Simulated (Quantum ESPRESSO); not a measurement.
Mn3Si:

```
CELL_PARAMETERS angstrom
0.00000 2.86100 2.86100
2.86100 0.00000 2.86100
2.86100 2.86100 0.00000
ATOMIC_POSITIONS crystal
Mn 0.75000 0.75000 0.75000
Mn 0.25000 0.25000 0.25000
Mn 0.50000 0.50000 0.50000
Si 0.00000 0.00000 0.00000
```

Base run:

```yaml
Program: Quantum ESPRESSO 7.5
Functional: PBEsol
Potentials_or_basis: GBRV 1.5 PBEsol
Cutoff: 612 eV
Density_cutoff: 4898 eV
k_mesh: 7 × 7 × 7
Occupations: fermi-dirac, width 0.05 eV
Spin: collinear spin, ferromagnetic start
Starting_moments: "[4.0, 4.0, 4.0, 0.0] μB"
Hubbard_terms: Mn d U = 3 eV
```

Its results: band gap on the k mesh none (metal or under the smearing width); pressure 26.6 GPa; net moment 10.03 μB per cell; site moments Mn +3.22, +3.47; Si -0.18 μB.

Task: After a change of settings the same cell gave: band gap on the k mesh none (metal or under the smearing width); pressure 36.9 GPa; net moment 10.82 μB per cell; site moments Mn +3.42, +3.78; Si -0.18 μB. Which change was it?
A. hubbard terms from Mn d U = 3 eV to none
B. hubbard terms from Mn d U = 3 eV to Mn d U = 4 eV
C. hubbard terms from Mn d U = 3 eV to Mn d U = 6 eV
D. k mesh from 7 × 7 × 7 to 8 × 8 × 8; hubbard terms from Mn d U = 3 eV to none; hubbard projectors from ortho-atomic to none

Result: B.

Caveats: the U is typed as a test and isn't derived for this compound; the pressure on the cell as given is tens of GPa (some runs).

Not every run made on this cell is shown here.

Timing: 8 timed runs behind this (inputs of 4 atoms) took 1.9 to 6.2 min of wall time each (median 2 min), on 2 MPI ranks of Arm Neoverse V2 or Intel Xeon Platinum 8259CL (Skylake/Cascade Lake). Of these: PBEsol band structure, 6.2 min. The hosts were shared with other jobs.
